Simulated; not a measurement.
**Bi2Pd: pressure against volume**

Bi2Pd, I4/mmm, a = 3.360 Å, c = 12.800 Å. The structure is a COD entry; whether it is the stable form wasn't checked. The program: PBEsol, PAW, 420 eV, Γ-centred 18×18×18 mesh on 3 atoms, Gaussian smearing 0.10 eV; no spin polarisation. Shape and atoms are relaxed at each volume; pressure is positive in compression.

| V (Å³/atom) | P (GPa) |
| --- | --- |
| 22.638 | ? |
| 23.360 | 2.21 |
| 24.083 | 0.00 |
| 24.805 | -1.69 |
| 25.528 | -2.83 |

Task: Take V0 = 24.083 Å³/atom, fit the third-order Birch–Murnaghan form to the other rows, and predict the missing pressure.

Result: With the Eulerian strain f = ½[(V0/V)^(2/3) − 1] and y = P/[3f(1 + 2f)^(5/2)], the form is the line y = B0 + 1.5 B0 (B0′ − 4) f. Rows (f, y): 0.01026, 68.2; -0.00975, 60.7; -0.01905, 54.6. Means f = -0.006180, y = 61.167; Σ(Δf)² = 0.0004487, ΣΔfΔy = 0.2018; the slope is their ratio. y = 63.95 + 449.8 f GPa, so B0 = 64.0 GPa and B0′ = 4 + 2 × (449.8)/(3 × 63.95) = 8.69. At V = 22.638, f = 0.02106, y = 73.42 and P = 5.14 GPa. The run gave 5.01 GPa, so the fit is 0.13 GPa too high, 1.7 % of the span of the series, against an rms of 0.03 GPa on the fitted rows. The row lies outside the fitted range. The records show no cause, and too few rows are left to test a further term. A B0′ outside 2 to 8 is unusual except in layered or molecular crystals, and here it hangs on few rows.

Spin–orbit coupling is left out, which can shift energies with elements as heavy as these.

Wall-clock times with 3 atoms in the input, where recorded: PBEsol cell relaxation, 4 min on one thread of Intel Xeon Platinum 8488C (Sapphire Rapids); PBEsol fixed-volume relaxation (4 runs), 3.7 to 4.7 min each on one thread of Arm Neoverse V1. The times give a sense of scale, and aren't a controlled comparison. The hosts were shared, and the program was a development build.
